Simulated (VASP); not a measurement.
Write the native input for VASP 6.6.1 that does the following.

| Item | Value |
| --- | --- |
| Task | single point |
| Functional | RPBE |
| Potentials or basis | VASP PAW PBE potentials, release 64 (Sn_d_GW, Sr_sv_GW, Ga_d_GW, H_GW) |
| Cutoff | 550 eV |
| k mesh | 7 × 7 × 5 |
| Occupations | gaussian, width 0.05 eV |
| Spin | no spin polarisation |
| Further INCAR settings | ALGO = Normal; EDIFF = 1e-07 |

The structure of SrGaSnH lies in POSCAR:

```
SrGaSnH
1.0
    4.4829000000      0.0000000000      0.0000000000
   -2.2414500000      3.8823052826      0.0000000000
    0.0000000000      0.0000000000      5.1912000000
Sn Sr Ga H
1 1 1 1
Direct
    0.3333333333      0.6666666667      0.4521000000
    0.0000000000      0.0000000000      0.0000000000
    0.6666666667      0.3333333333      0.6006000000
    0.6666666667      0.3333333333      0.9366000000
```

The input as run:

INCAR

```
  PREC = Accurate
  ENCUT = 550
  EDIFF = 1E-7
  ISMEAR = 0
  SIGMA = 0.05
  LREAL = False
  LASPH = True
  NELM = 60
  ALGO = Normal
  ISIF = 2
  LWAVE = False
  LCHARG = True
  GGA = RP
  LELF = True
  LVHAR = True
```

KPOINTS

```
regular mesh
0
Gamma
  7 7 5
```

Potentials or basis: VASP PAW PBE potentials, release 64 (Sn_d_GW, Sr_sv_GW, Ga_d_GW, H_GW).

Command:

```sh
$ cat potpaw_PBE.64/Sn_d_GW/POTCAR potpaw_PBE.64/Sr_sv_GW/POTCAR potpaw_PBE.64/Ga_d_GW/POTCAR potpaw_PBE.64/H_GW/POTCAR > POTCAR
$ mpirun -np 1 vasp_std > vasp.out
```

Results of the run:

```yaml
Pressure: 1.3 GPa
Largest_force: 0.045 eV/Å
Band_gap_on_the_k_mesh: 0.56 eV, indirect (least direct gap 0.72 eV)
```

Caveat: the PAW data sets were made with another functional, which shifts forces and pressure a little; spin-orbit coupling is left out, which moves the levels of the heavy elements; an odd mesh through Γ misses points on the zone boundary, where band edges often lie.

Wall time 120 s on 1 thread of Intel(R) Xeon(R) Platinum 8259CL CPU @ 2.50GHz (Skylake/Cascade Lake) (shared host), peak memory 0.31 GiB.
